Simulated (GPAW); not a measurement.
The system is BaFeO3.

```xyz
5
Lattice="4.0200 0.0000 0.0000 0.0000 4.0200 0.0000 0.0000 0.0000 4.0200" Properties=species:S:1:pos:R:3 pbc="T T T"
Ba    0.0000    0.0000    0.0000
Fe    2.0100    2.0100    2.0100
O     2.0100    0.0000    2.0100
O     0.0000    2.0100    2.0100
O     2.0100    2.0100    0.0000
```

Base run:

```yaml
Program: GPAW 26.7.0
Functional: PBEsol
Potentials_or_basis: PAW data sets generated in the run's folder for this functional
Cutoff: 800 eV
Basis: pw
k_mesh: 6 × 6 × 6
Occupations: fermi-dirac, width 0.05 eV
Spin: collinear spin, ferromagnetic start
Starting_moments: "[0.0, 3.0, 0.0, 0.0, 0.0] μB"
Hubbard_terms: Fe d U = 8 eV
```

Its results: pressure -1.2 GPa; net moment 4.16 μB per cell; site moments Ba -0.00; Fe +4.31; O -0.05 μB.

Task: The run is repeated on the same cell with these changes: hubbard terms from Fe d U = 8 eV to Fe d U = 4 eV. What comes out?

Result: Pressure -5.4 GPa; net moment 4.23 μB per cell; site moments Ba +0.00; Fe +3.90; O +0.05 μB.

Caveats: a cell with one magnetic atom can't hold antiferromagnetic order, which such compounds often take.

Not every run made on this cell is shown here.

Run times: two timed runs behind this (PBEsol+U band structure; inputs of 5 atoms) took 4.1 min of wall time each, on one thread of Arm Neoverse V2. The hosts were shared with other jobs.
